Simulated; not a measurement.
# NiO2: how the settings move a single-point run

Aim: see which settings change the result for NiO2, by how much, and at what cost.

Computed with an electronic-structure code (reference: DFT, r2SCAN, PAW with the program's default frozen-core files, scalar-relativistic, unless a step's input says otherwise).

## (1) The system as given

Symmetry: C2/m, No. 12, monoclinic system. The conventional cell has a = 4.875 Å, b = 2.814 Å, c = 4.802 Å, α = 90.00°, β = 109.55°, γ = 90.00°. Around Ni (site symmetry 2/m) lie 6 O at 1.92 to 1.95 Å. O (site symmetry m) has 3 Ni at 1.92 to 1.95 Å as nearest neighbours.

Cell or atoms stand a little off a more symmetric structure (R-3m at a tolerance of 0.3 Å), so results at this geometry aren't those of that ideal crystal.

Coordinates:

```xyz
3
Lattice="2.4377 -1.4070 0.0000 2.4377 1.4070 0.0000 -1.6073 0.0000 4.5253" Properties=species:S:1:pos:R:3 pbc="T T T"
Ni    0.0000    0.0000    0.0000
O     3.2268    0.0000    1.0453
O     0.0413    0.0000    3.4800
```

## (2) Baseline

Input file input.yaml:

```yaml
crystal:
  lattice:
    - [2.4377, -1.40705, 0.0]
    - [2.4377, 1.40705, 0.0]
    - [-1.6073222799, 0.0, 4.5253057372]
  atoms:
    - { symbol: Ni, position: [0.0, 0.0, 0.0], spin: 1.5 }
    - { symbol: O, position: [0.738, 0.738, 0.231] }
    - { symbol: O, position: [0.262, 0.262, 0.769] }
magnetization:
  spin_polarized: true
kpoints:
  mp_grid: { grid: [12, 12, 7] }
scf:
  occupations: { method: fermi_dirac, width: 0.05 }
hamiltonian:
  xc: r2scan
  pseudopotentials: { kind: paw }
output:
  forces: true
  stress: true
  eigenvalues: true
  hubbard: { sites: [{ species: Ni, l: d }] }
  populations: true
```

The run is started by

```bash
> dft run input.yaml --threads 2 --pin off --max-ram 6144MiB --backend cpu --events-out ev --progress --plain --runs-dir out
```

## (3) Variant: occupations.method gaussian, occupations.width 0.15

Changes to input.yaml since step 2:

```diff
@@ -14,3 +14,3 @@
 scf:
-  occupations: { method: fermi_dirac, width: 0.05 }
+  occupations: { method: gaussian, width: 0.15 }
 hamiltonian:
@@ -22,3 +22,2 @@
   eigenvalues: true
-  hubbard: { sites: [{ species: Ni, l: d }] }
   populations: true
```

Q: Predict the outcome of this session. Wanted: for each run, ending; energy change; pressure; gap; force.

**Answer**, as computed:

```
                                                   run     ending       energy change  pressure (GPa)  gap (eV)  force (eV/Å)  cycles  time
                                             reference  converged                   0           -18.4      1.17          2.23      20  53 s
1: occupations.method gaussian, occupations.width 0.15  converged  0.0 meV/atom (σ→0)           -18.4      1.17          2.23      19  50 s
```

Times don't compare one to one where runs were asked for different outputs or read a saved state (see the inputs); cycles may leave out searches for a lower state.

Residual by cycle in the longest SCF loop of each run; runs are numbered as in the table. The quantity is the density residual dr2, in eV.

```
cycle  reference    run 1
    1       13.1     13.1
    3      0.345    0.345
    4     0.0355   0.0356
    6    0.00448  0.00449
    8     5.9e-4   5.4e-4
   10     5.8e-4   3.7e-4
   11     1.2e-5   1.6e-5
   13     3.3e-6   1.3e-6
   15     3.7e-8   1.9e-8
   17    3.0e-10   1.1e-9
   18    4.9e-10  6.0e-10
   20    2.1e-11        -
```

Changing the smearing leaves the energy as it was (0.0 meV/atom). Cost: 19 SCF cycles against 20. The structure is not at rest: the sound run finds -18 GPa, so these are no properties of the relaxed crystal. 

Cost: of two timed runs behind this (inputs of 3 atoms), the shorter took 50 s of wall time and the longer 53 s, on 2 threads of Arm Neoverse V1. The hosts were shared, and the program was a development build.
